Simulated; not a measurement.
Field gradients at the nuclei in K2La2Ti3O10

The cell is a computed structure from the Materials Project (it need not be an observed phase), atoms as given.

Space group I4/mmm (No. 139); a = 3.9112, c = 30.0576 Å.

| site | Wyckoff | site symmetry | x | y | z |
| --- | --- | --- | --- | --- | --- |
| K | 4e | 4mm | 0.0000 | 0.0000 | 0.2923 |
| La | 4e | 4mm | 0.0000 | 0.0000 | 0.4284 |
| Ti5 | 4e | 4mm | 0.0000 | 0.0000 | 0.1399 |
| Ti7 | 2a | 4/mmm | 0.0000 | 0.0000 | 0.0000 |
| O8 | 4e | 4mm | 0.0000 | 0.0000 | 0.8014 |
| O10 | 8g | 2mm. | 0.5000 | 0.0000 | 0.3735 |
| O14 | 4e | 4mm | 0.0000 | 0.0000 | 0.9358 |
| O15 | 4c | mmm. | 0.5000 | 0.0000 | 0.0000 |

One atom of each set is listed; the run and its k-mesh use a cell of 17 atoms with edges of 15.28, 15.28, 15.28 Å.

Method: Kohn–Sham DFT, PBE, plane waves and PAW, scalar-relativistic, 420 eV cutoff, Γ-centred 7×7×7 k-points, Fermi–Dirac smearing 0.02 eV.

V_zz is the principal component of the electric field gradient with the largest magnitude, η = (V_xx − V_yy)/V_zz and C_Q = eQV_zz/h.

K-39: I = 3/2, Q = 60.30 mb; La-139: I = 7/2, Q = 206.0 mb; Ti-49: I = 7/2, Q = 247.0 mb; ¹⁷O: I = 5/2, Q = -25.58 mb. Quadrupole moments are those of Pyykkö's year-2017 table.

| site | atoms | first shell | V_xx, V_yy, V_zz (10²¹ V/m²) | η | C_Q (MHz) |
| --- | --- | --- | --- | --- | --- |
| K | 2 | 9 O at 2.78–3.13 Å | -0.57, -0.57, 1.14 | 0.00 | 1.66 |
| La | 2 | 12 O at 2.56–2.91 Å | -1.10, -1.10, 2.20 | 0.00 | 11.0 |
| Ti5 | 2 | 6 O at 1.76–2.27 Å | 1.33, 1.33, -2.67 | 0.00 | -15.9 |
| Ti7 | 1 | 6 O at 1.93–1.96 Å | 1.44, 1.44, -2.88 | 0.00 | -17.2 |
| O8 | 2 | 1 Ti at 1.76 Å; also 5 K at 2.78–2.82 Å | 0.86, 0.86, -1.73 | 0.00 | 1.07 |
| O10 | 4 | 2 Ti at 2.00 Å, angle 157°; also 2 La at 2.56 Å, 2 K at 3.13 Å | -0.061, -1.98, 2.04 | 0.94 | -1.26 |
| O14 | 2 | 2 Ti at 1.93–2.27 Å, angle 180°; also 4 La at 2.77 Å | 0.41, 0.41, -0.81 | 0.00 | 0.503 |
| O15 | 2 | 2 Ti at 1.96 Å, angle 180°; also 4 La at 2.91 Å | 0.19, 0.21, -0.40 | 0.04 | 0.246 |

An axis of threefold or higher order runs through K, La, Ti5, Ti7, O8 and O14, so V_zz lies along it and η is zero.

Without spin–orbit coupling (the program notes it for La) the gradients can shift by some per cent, and by up to a factor of two, as the program warns. Where η is near 1 the sign of V_zz means little.

Timing: the run behind this (17 atoms in its input) took 70 s of wall time on one thread of Arm Neoverse V2. Launch command: `dft run input.yaml --threads 1 --pin off --max-ram 2560MiB --backend cpu --events-out ev --progress --plain --runs-dir out`. The host was shared, so the time is rough. The program was a development build.
